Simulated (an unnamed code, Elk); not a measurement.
Files that Elk wrote for TiGa₃, in atomic units. The calculation used DFT, PBE, all-electron APW+lo, Dirac cores, scalar-relativistic bands in Elk 11.2.3 with local patches.

```
CELL_PARAMETERS angstrom
-1.89450 1.89450 4.36700
1.89450 -1.89450 4.36700
1.89450 1.89450 -4.36700
ATOMIC_POSITIONS crystal
Ti 0.00000 0.00000 0.00000
Ga 0.50000 0.50000 0.00000
Ga 0.75000 0.25000 0.50000
Ga 0.25000 0.75000 0.50000
```

The cell is COD entry 1522707, as deposited and not checked against the literature; nothing was relaxed.

Sampling and basis: a Γ-centred 12×12×12 k mesh, Fermi–Dirac smearing of 0.0816 eV, R·Kmax = 8 on the mean sphere radius, lmax = 10, no spin polarisation; the unnamed code's LAPW agrees with Elk's plain run of this crystal in finding no gap (where the two part, Elk's levels and gaps are left out).

Spin polarisation is left out, and whether a magnetic state lies lower isn't shown here.

EFG.OUT

```
(electric field gradient tensor is in Cartesian coordinates)
Species :    1 (Ti), atom :    1
 EFG tensor :
 -0.7100582689E-01 -0.3247312632E-16 -0.4621468601E-16
 -0.3247312632E-16 -0.7100582689E-01 -0.6238032850E-16
 -0.4621468601E-16 -0.6238032850E-16  0.1420116538    
 trace :  -0.1915134717E-14
 eigenvalues :
 -0.7100582689E-01 -0.7100582689E-01  0.1420116538    
Species :    2 (Ga), atom :    1
 EFG tensor :
  0.4905337161     -0.4059249689E-17  0.8479893313E-16
 -0.4059249689E-17  0.4905337161      0.2510425451E-17
  0.8479893313E-16  0.2510425451E-17 -0.9810674321    
 trace :  -0.4218847494E-14
 eigenvalues :
 -0.9810674321      0.4905337161      0.4905337161    
Species :    2 (Ga), atom :    2
 EFG tensor :
 -0.1204307473      0.1869100852E-16 -0.1226087933E-15
  0.1869100852E-16 -0.1204307473      0.4597821675E-17
 -0.1226087933E-15  0.4597821675E-17  0.2408614945    
 trace :  -0.2220446049E-15
 eigenvalues :
 -0.1204307473     -0.1204307473      0.2408614945    
Species :    2 (Ga), atom :    3
 EFG tensor :
 -0.1204307473      0.2124091745E-16 -0.5492237539E-16
  0.2124091745E-16 -0.1204307473     -0.1186980154E-15
 -0.5492237539E-16 -0.1186980154E-15  0.2408614945    
 trace :  -0.1942890293E-15
 eigenvalues :
 -0.1204307473     -0.1204307473      0.2408614945
```

EVALCORE.OUT

```
Species :    1 (Ti), atom :    1
 n =  1, l =  0, k =  1 :   -178.3899785    
 n =  2, l =  0, k =  1 :   -19.21759148    
 n =  2, l =  1, k =  1 :   -15.95352363    
 n =  2, l =  1, k =  2 :   -15.74136985    
Species :    2 (Ga), atom :    1
 n =  1, l =  0, k =  1 :   -375.3667131    
 n =  2, l =  0, k =  1 :   -45.90283668    
 n =  2, l =  1, k =  1 :   -40.57928699    
 n =  2, l =  1, k =  2 :   -39.56304177    
 n =  3, l =  0, k =  1 :   -4.973570828    
 n =  3, l =  1, k =  1 :   -3.253393818    
 n =  3, l =  1, k =  2 :   -3.120147187    
Species :    2 (Ga), atom :    2
 n =  1, l =  0, k =  1 :   -375.3687400    
 n =  2, l =  0, k =  1 :   -45.90416570    
 n =  2, l =  1, k =  1 :   -40.58066454    
 n =  2, l =  1, k =  2 :   -39.56441184    
 n =  3, l =  0, k =  1 :   -4.974904298    
 n =  3, l =  1, k =  1 :   -3.254678126    
 n =  3, l =  1, k =  2 :   -3.121422158    
Species :    2 (Ga), atom :    3
 n =  1, l =  0, k =  1 :   -375.3687400    
 n =  2, l =  0, k =  1 :   -45.90416570    
 n =  2, l =  1, k =  1 :   -40.58066454    
 n =  2, l =  1, k =  2 :   -39.56441184    
 n =  3, l =  0, k =  1 :   -4.974904298    
 n =  3, l =  1, k =  1 :   -3.254678126    
 n =  3, l =  1, k =  2 :   -3.121422158
```

LINENGY.OUT

```
Species : 1 (Ti), atom : 1
 APW functions :
  l = 0, energy derivative = 0 :   0.1500000000    
  l = 1, energy derivative = 0 :   0.1500000000    
  l = 2, energy derivative = 0 :   0.1500000000    
  l = 3, energy derivative = 0 :   0.1500000000    
  l = 4, energy derivative = 0 :   0.1500000000    
  l = 5, energy derivative = 0 :   0.1500000000    
  l = 6, energy derivative = 0 :   0.1500000000    
  l = 7, energy derivative = 0 :   0.1500000000    
  l = 8, energy derivative = 0 :   0.1500000000    
  l = 9, energy derivative = 0 :   0.1500000000    
  l = 10, energy derivative = 0 :   0.1500000000    
 local-orbital functions :
  l.o. = 1, l = 0, energy derivative = 0 :   0.1500000000    
  l.o. = 1, l = 0, energy derivative = 1 :   0.1500000000    
  l.o. = 2, l = 1, energy derivative = 0 :   0.1500000000    
  l.o. = 2, l = 1, energy derivative = 1 :   0.1500000000    
  l.o. = 3, l = 2, energy derivative = 0 :   0.1500000000    
  l.o. = 3, l = 2, energy derivative = 1 :   0.1500000000    
  l.o. = 4, l = 0, energy derivative = 0 :   0.1500000000    
  l.o. = 4, l = 0, energy derivative = 0 :   -1.785549986    
  l.o. = 5, l = 1, energy derivative = 0 :   0.1500000000    
  l.o. = 5, l = 1, energy derivative = 0 :  -0.9095853631    
  l.o. = 6, l = 2, energy derivative = 0 :   0.1500000000    
  l.o. = 6, l = 2, energy derivative = 1 :   0.1500000000    
  l.o. = 6, l = 2, energy derivative = 2 :   0.1500000000    
Species : 2 (Ga), atom : 1
 APW functions :
  l = 0, energy derivative = 0 :   0.1500000000    
  l = 1, energy derivative = 0 :   0.1500000000    
  l = 2, energy derivative = 0 :   0.1500000000    
  l = 3, energy derivative = 0 :   0.1500000000    
  l = 4, energy derivative = 0 :   0.1500000000    
  l = 5, energy derivative = 0 :   0.1500000000    
  l = 6, energy derivative = 0 :   0.1500000000    
  l = 7, energy derivative = 0 :   0.1500000000    
  l = 8, energy derivative = 0 :   0.1500000000    
  l = 9, energy derivative = 0 :   0.1500000000    
  l = 10, energy derivative = 0 :   0.1500000000    
 local-orbital functions :
  l.o. = 1, l = 0, energy derivative = 0 :   0.1500000000    
  l.o. = 1, l = 0, energy derivative = 1 :   0.1500000000    
  l.o. = 2, l = 1, energy derivative = 0 :   0.1500000000    
  l.o. = 2, l = 1, energy derivative = 1 :   0.1500000000    
  l.o. = 3, l = 2, energy derivative = 0 :   0.1500000000    
  l.o. = 3, l = 2, energy derivative = 1 :   0.1500000000    
  l.o. = 4, l = 2, energy derivative = 0 :   0.1500000000    
  l.o. = 4, l = 2, energy derivative = 0 :  -0.2336984611    
  l.o. = 5, l = 2, energy derivative = 0 :   0.1500000000    
  l.o. = 5, l = 2, energy derivative = 1 :   0.1500000000    
  l.o. = 5, l = 2, energy derivative = 2 :   0.1500000000    
Species : 2 (Ga), atom : 2
 APW functions :
  l = 0, energy derivative = 0 :   0.1500000000    
  l = 1, energy derivative = 0 :   0.1500000000    
  l = 2, energy derivative = 0 :   0.1500000000    
  l = 3, energy derivative = 0 :   0.1500000000    
  l = 4, energy derivative = 0 :   0.1500000000    
  l = 5, energy derivative = 0 :   0.1500000000    
  l = 6, energy derivative = 0 :   0.1500000000    
  l = 7, energy derivative = 0 :   0.1500000000    
  l = 8, energy derivative = 0 :   0.1500000000    
  l = 9, energy derivative = 0 :   0.1500000000    
  l = 10, energy derivative = 0 :   0.1500000000    
 local-orbital functions :
  l.o. = 1, l = 0, energy derivative = 0 :   0.1500000000    
  l.o. = 1, l = 0, energy derivative = 1 :   0.1500000000    
  l.o. = 2, l = 1, energy derivative = 0 :   0.1500000000    
  l.o. = 2, l = 1, energy derivative = 1 :   0.1500000000    
  l.o. = 3, l = 2, energy derivative = 0 :   0.1500000000    
  l.o. = 3, l = 2, energy derivative = 1 :   0.1500000000    
  l.o. = 4, l = 2, energy derivative = 0 :   0.1500000000    
  l.o. = 4, l = 2, energy derivative = 0 :  -0.2345009736    
  l.o. = 5, l = 2, energy derivative = 0 :   0.1500000000    
  l.o. = 5, l = 2, energy derivative = 1 :   0.1500000000    
  l.o. = 5, l = 2, energy derivative = 2 :   0.1500000000    
Species : 2 (Ga), atom : 3
 APW functions :
  l = 0, energy derivative = 0 :   0.1500000000    
  l = 1, energy derivative = 0 :   0.1500000000    
  l = 2, energy derivative = 0 :   0.1500000000    
  l = 3, energy derivative = 0 :   0.1500000000    
  l = 4, energy derivative = 0 :   0.1500000000    
  l = 5, energy derivative = 0 :   0.1500000000    
  l = 6, energy derivative = 0 :   0.1500000000    
  l = 7, energy derivative = 0 :   0.1500000000    
  l = 8, energy derivative = 0 :   0.1500000000    
  l = 9, energy derivative = 0 :   0.1500000000    
  l = 10, energy derivative = 0 :   0.1500000000    
 local-orbital functions :
  l.o. = 1, l = 0, energy derivative = 0 :   0.1500000000    
  l.o. = 1, l = 0, energy derivative = 1 :   0.1500000000    
  l.o. = 2, l = 1, energy derivative = 0 :   0.1500000000    
  l.o. = 2, l = 1, energy derivative = 1 :   0.1500000000    
  l.o. = 3, l = 2, energy derivative = 0 :   0.1500000000    
  l.o. = 3, l = 2, energy derivative = 1 :   0.1500000000    
  l.o. = 4, l = 2, energy derivative = 0 :   0.1500000000    
  l.o. = 4, l = 2, energy derivative = 0 :  -0.2345009736    
  l.o. = 5, l = 2, energy derivative = 0 :   0.1500000000    
  l.o. = 5, l = 2, energy derivative = 1 :   0.1500000000    
  l.o. = 5, l = 2, energy derivative = 2 :   0.1500000000
```

Question: Convert the first atom's largest eigenvalue in EFG.OUT to Vzz in SI units.

Answer: Elk prints second derivatives of an electron's potential energy, so Vzz = −(0.1420) × 9.7174×10²¹ V/m² = -1.38×10²¹ V/m².

Question: The reference level, the Fermi level, lies at 0.29995 Ha. How far below it, in eV, is the 1s level of the first atom?

Answer: 4862.4 eV.

Wall-clock with 4 atoms in the input: unnamed code, 3.5 min, on one thread (processor not recorded). Time covers all that its run computed. The unnamed code was a development build.
